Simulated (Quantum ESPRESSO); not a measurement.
The system is TaSeS.

```
CELL_PARAMETERS angstrom
3.43333 0.00000 0.00000
-1.71666 2.97335 0.00000
0.00000 0.00000 12.79990
ATOMIC_POSITIONS crystal
S 0.33333 0.66667 0.12275
Se 0.66667 0.33333 0.37195
Ta 0.00000 0.00000 0.00530
S 0.33333 0.66667 0.62275
Se 0.66667 0.33333 0.87195
Ta 0.00000 0.00000 0.50530
```

The cell comes from a database or a generator and needn't be the stable form of this composition.

A run of Quantum ESPRESSO 7.5 on this cell left the log below. Logs are shortened: lines on timing, memory, paths and dates and some standing lists are left out, and cuts for length are marked.

```text
This program is part of the open-source Quantum ESPRESSO suite
     for quantum simulation of materials; please cite
[... 11 lines left out ...]
     --------------------
     sticks:   dense  smooth     PW     G-vecs:    dense   smooth      PW
     Min         642     324     93                70512    25006    3861
     Max         643     325     94                70531    25017    3874
     Sum        1285     649    187               141043    50023    7735

     Using Slab Decomposition

     bravais-lattice index     =            0
     lattice parameter (alat)  =       6.4881  a.u.
     unit-cell volume          =     881.7887 (a.u.)^3
     number of atoms/cell      =            6
     number of atomic types    =            6
     number of electrons       =        50.00
     number of Kohn-Sham states=           37
     kinetic-energy cutoff     =      56.0000  Ry
     charge density cutoff     =     448.0000  Ry
     scf convergence threshold =      2.4E-07
     mixing beta               =       0.7000
     number of iterations used =           20  plain     mixing
     Exchange-correlation= SLA  PZ   NOGX NOGC
                           (   1   1   0   0   0   0   0)
     Hubbard projectors: ortho-atomic
     Hubbard parameters of DFT+U (Dudarev formulation) in eV:
     U(Ta1-5d) =  4.0000
     U(Ta2-5d) =  4.0000

     Internal variables: lda_plus_u =T, lda_plus_u_kind = 0

     Internal variables: orbital_resolved =F, hub_pot_fix =F, apply_U = F

     celldm(1)=   6.488050  celldm(2)=   0.000000  celldm(3)=   0.000000
     celldm(4)=   0.000000  celldm(5)=   0.000000  celldm(6)=   0.000000

     crystal axes: (cart. coord. in units of alat)
               a(1) = (   1.000000   0.000000   0.000000 )
               a(2) = (  -0.500000   0.866025   0.000000 )
               a(3) = (   0.000000   0.000000   3.728132 )

     reciprocal axes: (cart. coord. in units 2 pi/alat)
               b(1) = (  1.000000  0.577350 -0.000000 )
               b(2) = (  0.000000  1.154701  0.000000 )
               b(3) = (  0.000000 -0.000000  0.268231 )

     PseudoPot. # 1 for S  read from file:
     s_lda_v1.4.uspp.F.UPF
     Pseudo is Ultrasoft + core correction, Zval =  6.0
[... 919 lines left out ...]
          k = 0.0000 0.0000 0.0000 (  6255 PWs)   bands (ev):

   -60.1420 -59.9937 -26.5485 -26.5462 -26.5462 -26.3581 -26.3581 -26.3547
    -5.4562  -5.2647  -4.2389  -3.9154   2.7758   3.7768   5.7940   5.8026
     5.8026   5.9083   5.9083   7.7330   8.9387   8.9387   8.9802   8.9802
     9.0529   9.0529   9.4622  10.0159  10.0159  10.3198  13.0400  13.0400
    13.3026  13.3026  13.4846  14.4111  14.4888

          k = 0.0000 0.2887 0.0000 (  6209 PWs)   bands (ev):

   -60.1387 -59.9906 -26.6533 -26.5713 -26.5281 -26.4649 -26.3830 -26.3338
    -4.6774  -4.5057  -3.9828  -3.7570   3.6977   4.1074   4.4842   4.7295
     5.4242   5.6939   5.8682   5.9804   6.9283   7.4693   7.5917   7.8391
     8.6389   9.3031  10.6140  10.6396  11.2839  11.3614  12.4655  13.0614
    13.0643  13.2677  15.1766  15.5215  15.8097

          k = 0.0000-0.5774 0.0000 (  6250 PWs)   bands (ev):

   -60.1326 -59.9835 -26.7599 -26.5966 -26.5720 -26.5076 -26.4085 -26.3135
    -3.8794  -3.8081  -3.4141  -3.3172   2.6335   2.8942   4.2426   4.6835
     5.1646   5.2496   5.5406   5.7622   6.0586   6.9653   7.5466   7.7437
     8.0412   8.7246  11.3484  11.9772  12.1282  12.4808  12.8664  13.2130
    13.2494  13.6116  13.7870  14.3379  14.9037

          k = 0.2500 0.4330 0.0000 (  6248 PWs)   bands (ev):

   -60.1343 -59.9863 -26.7186 -26.6360 -26.5302 -26.5077 -26.4466 -26.3134
    -3.6987  -3.6694  -3.5831  -3.5562   3.5712   3.7442   4.1335   4.4769
     5.0120   5.1974   5.3992   5.6477   5.7672   5.8904   6.4684   6.6272
     9.8739  10.0722  10.4481  10.8357  11.7061  12.1569  12.3670  12.7073
    13.9212  14.0615  14.5735  15.4193  16.4968

     the Fermi energy is     9.2878 ev

!    total energy              =    -418.11726954 Ry
     estimated scf accuracy    <          2.1E-09 Ry
     smearing contrib. (-TS)   =      -0.00070863 Ry
     internal energy E=F+TS    =    -418.11656091 Ry

     The total energy is F=E-TS. E is the sum of the following terms:
     one-electron contribution =    -138.57546010 Ry
     hartree contribution      =      86.37397110 Ry
     xc contribution           =    -159.42178222 Ry
     ewald contribution        =    -207.15912310 Ry
     Hubbard energy            =       0.66583341 Ry

     total magnetization       =     0.00 Bohr mag/cell
     absolute magnetization    =     1.07 Bohr mag/cell

     convergence has been achieved in  43 iterations

     negative rho (up, down):  9.820E-02 9.820E-02

     Forces acting on atoms (cartesian axes, Ry/au):

     atom    1 type  1   force =     0.00000000    0.00000000   -0.02319463
     atom    2 type  2   force =     0.00000000    0.00000000    0.03276198
     atom    3 type  3   force =     0.00000000    0.00000000   -0.00957406
     atom    4 type  4   force =     0.00000000    0.00000000   -0.02318751
     atom    5 type  5   force =     0.00000000   -0.00000000    0.03275603
     atom    6 type  6   force =     0.00000000    0.00000000   -0.00956182

     Total force =     0.058353     Total SCF correction =     0.000116

     Computing stress (Cartesian axis) and pressure

     negative rho (up, down):  9.820E-02 9.820E-02
          total   stress  (Ry/bohr**3)                   (kbar)     P=      -39.92
  -0.00015756   0.00000000   0.00000000          -23.18        0.00        0.00
   0.00000000  -0.00015756   0.00000000            0.00      -23.18        0.00
   0.00000000   0.00000000  -0.00049899            0.00        0.00      -73.40

=------------------------------------------------------------------------------=
   JOB DONE.
=------------------------------------------------------------------------------=
```

Question: Write the input and the command behind it.

Answer: Single point with LDA+U, collinear spin, antiferromagnetic start. The files as run (others can give the same):

pw.in
```
&CONTROL
  calculation = 'scf'
  prefix = 'pwscf'
  outdir = './tmp'
  pseudo_dir = './pseudo'
  tprnfor = .true.
  tstress = .true.
  disk_io = 'nowf'
/
&SYSTEM
  ibrav = 0
  nat = 6
  ntyp = 6
  ecutwfc = 56
  ecutrho = 448
  nbnd = 37
  occupations = 'smearing'
  smearing = 'gaussian'
  degauss = 0.00367493
  nspin = 2
  starting_magnetization(1) = 0
  starting_magnetization(2) = 0
  starting_magnetization(3) = 0.0769
  starting_magnetization(4) = -0
  starting_magnetization(5) = -0
  starting_magnetization(6) = -0.0769
/
&ELECTRONS
  conv_thr = 2.4d-07
  electron_maxstep = 100
  mixing_beta = 0.7
  mixing_ndim = 20
/
ATOMIC_SPECIES
S1    32.0600 s_lda_v1.4.uspp.F.UPF
Se1   78.9710 se_lda_v1.uspp.F.UPF
Ta1  180.9479 ta_lda_v1.uspp.F.UPF
S2    32.0600 s_lda_v1.4.uspp.F.UPF
Se2   78.9710 se_lda_v1.uspp.F.UPF
Ta2  180.9479 ta_lda_v1.uspp.F.UPF
CELL_PARAMETERS angstrom
   3.4333282300    0.0000000000    0.0000000000
  -1.7166641100    2.9733494600    0.0000000000
   0.0000000000    0.0000000000   12.7999017000
ATOMIC_POSITIONS crystal
S1     0.3333333333    0.6666666667    0.1227475000
Se1    0.6666666667    0.3333333333    0.3719540000
Ta1    0.0000000000    0.0000000000    0.0052985000
S2     0.3333333333    0.6666666667    0.6227475000
Se2    0.6666666667    0.3333333333    0.8719540000
Ta2    0.0000000000    0.0000000000    0.5052985000
K_POINTS automatic
4 4 1 0 0 0
HUBBARD {ortho-atomic}
U Ta1-5d 4.0
U Ta2-5d 4.0
```

Potentials or basis: GBRV 1.5 LDA.
Launch:
```sh
$ OMP_NUM_THREADS=1 mpirun -n 2 pw.x -in pw.in > pw.out
```

Caveat: the k mesh is coarse (spacing up to 0.53 Å⁻¹), so the values aren't converged.

Cost: the LDA+U single point behind this (6 atoms in its input) took 5.2 min (wall time) on 2 MPI ranks of Arm Neoverse V1. The host was shared with other jobs.
